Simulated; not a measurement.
# TiAu: the effect of functional

Crystal: TiAu.

```xyz
2
Lattice="2.9255 0.0000 0.0000 -1.4628 2.5336 0.0000 0.0000 0.0000 4.4611" Properties=species:S:1:pos:R:3 pbc="T T T"
Au    0.0000    1.6890    2.2305
Ti    0.0000    0.0000    0.0000
```

Measurements of this composition are mostly on another form, of space group No. 51.

The cell isn't the ideal one: volume scaled by 0.94.

Alike in all runs:

| Item | Value |
| --- | --- |
| Program | unnamed code |
| Task | single point |
| Potentials or basis | built-in PAW |
| k mesh | 10 × 10 × 6 |
| Occupations | fermi-dirac, width 0.05 eV |
| Spin | no spin polarisation |

```tsv
functional	cutoff	pressure (GPa)
LDA	420 eV (not typed: the program's choice for these potentials)	?
PBEsol	420 eV (not typed: the program's choice for these potentials)	1.0
r2SCAN	500 eV (not typed: the program's choice for these potentials)	5.3
```

Question: What does the run with functional LDA give?

Answer: Pressure -3.6 GPa.

Caveats: the PAW data sets come from PBE, with cores solved anew for the run's functional, which leaves a small shift of forces and pressure.

Wall times with 2 atoms in the input: LDA single point, 3.2 s; PBEsol single point, 3.3 s; r2SCAN single point, 7.4 s. They ran on 2 threads of Intel Xeon at 2.5 GHz (Skylake/Cascade Lake). Each time covers all that its run computed. The hosts were shared with other jobs. The program was a development build.
